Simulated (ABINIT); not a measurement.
A calculation with ABINIT 10.8.3 (patched build) of GaSe (ASE script, structure from a P1 CIF):

Contents of run.py:

```python
import json, os
import numpy as np
from ase.units import GPa
from ase.calculators.abinit import Abinit, AbinitProfile
from ase.io import read

atoms = read('GaSe.cif')

profile = AbinitProfile(command='abinit', pp_paths=[os.path.abspath('pseudos')])
params = dict(
    pps='pawxml', xc='PBE',
    ecut=462.5936,
    pawecutdg=925.1871,
    kptopt=1,
    ngkpt=[8, 8, 8],
    nshiftk=1,
    shiftk=[0.0, 0.0, 0.0],
    ixc=11,
    nband=23,
    occopt=3,
    tsmear=0.05,
    nstep=100,
    tolvrs=1e-09,
    prtwf=0,
    prtden=0,
)

atoms.calc = Abinit(profile=profile, directory='run', **params)
energy = atoms.get_potential_energy()
forces = atoms.get_forces()
stress = atoms.get_stress()
print(f'energy {energy:.6f} eV')
print('forces (eV/A)')
print(np.round(forces, 5))
print('stress (GPa, Voigt, tension positive)', np.round(stress / GPa, 4))
json.dump(dict(energy=energy, forces=forces.tolist(), stress=stress.tolist(), cell=atoms.cell.tolist(), frac=atoms.get_scaled_positions(wrap=False).tolist()), open('results.json', 'w'))
```

GaSe.cif

```cif
data_GaSe
_cell_length_a 8.97328950
_cell_length_b 8.97328950
_cell_length_c 8.97328950
_cell_angle_alpha 24.27996492
_cell_angle_beta 24.27996492
_cell_angle_gamma 24.27996492
_space_group_name_H-M_alt 'P1'
_space_group_name_Hall 'P 1'
_space_group_IT_number 1
loop_
_space_group_symop_operation_xyz
'x,y,z'
loop_
_atom_site_label
_atom_site_type_symbol
_atom_site_symmetry_multiplicity
_atom_site_Wyckoff_symbol
_atom_site_fract_x
_atom_site_fract_y
_atom_site_fract_z
_atom_site_occupancy
Se1 Se 1 a 0.5759746700 0.5759746700 0.5759746700 1
Se2 Se 1 a 0.7576723700 0.7576723700 0.7576723700 1
Ga1 Ga 1 a 0.9535395200 0.9535395200 0.9535395200 1
Ga2 Ga 1 a 0.0468134400 0.0468134400 0.0468134400 1
```

Potentials or basis: JTH PAW PBE v2.0.

Run with:

```console
$ python run.py
```

Measurements of this composition are mostly on another form, of space group No. 187.

Problem. Write the same calculation in another form: native input, structure from a POSCAR.

Solution. As run:

Contents of run.abi:

```
# Pseudopotentials
pp_dirpath "./"
pseudos "Se.GGA_PBE-JTH.xml, Ga.GGA_PBE-JTH.xml"

# Structure
structure "poscar:POSCAR"
natom 4

# Plane-wave basis
ecut 17.0
pawecutdg 34.0

# k points
kptopt 1
ngkpt 8 8 8
nshiftk 1
shiftk 0.0 0.0 0.0

# Exchange and correlation
ixc 11

# Bands and occupations
nband 23
occopt 3
tsmear 0.00183747

# SCF cycle
nstep 100
tolvrs 1.0e-9

# Output
iomode 3
prtwf 0
prtden 0
prteig 0
prtebands 0
```

File POSCAR:

```
GaSe
1.0
    1.8870902652      1.0895120726      8.7046986292
   -1.8870902652      1.0895120726      8.7046986292
    0.0000000000     -2.1790241452      8.7046986292
Se Ga
2 2
Direct
    0.5759746700      0.5759746700      0.5759746700  Se
    0.7576723700      0.7576723700      0.7576723700  Se
    0.9535395200      0.9535395200      0.9535395200  Ga
    0.0468134400      0.0468134400      0.0468134400  Ga
```

Potentials or basis: JTH PAW PBE v2.0.

Run with:

```bash
$ abinit run.abi > log 2>&1
```

Both were run:

|  | ASE script, structure from a P1 CIF | native input, structure from a POSCAR |
| --- | --- | --- |
| Pressure | 1.9 GPa | 1.9 GPa |
| Largest force | 0.293 eV/Å | 0.293 eV/Å |
| Band gap on the k mesh | 1.34 eV, direct | 1.34 eV, direct |
| Valence electrons inside the program's atomic spheres | Se 3.97; Ga 11.03, 11.04 | Se 3.97; Ga 11.03, 11.04 |

Keys that steer only the numerical path or the files written may differ.

Timing: two timed runs behind this (PBE single point; inputs of 4 atoms) took 13 min of wall time each, on one thread of Intel Xeon Platinum 8259CL (Skylake/Cascade Lake). The hosts were shared with other jobs.
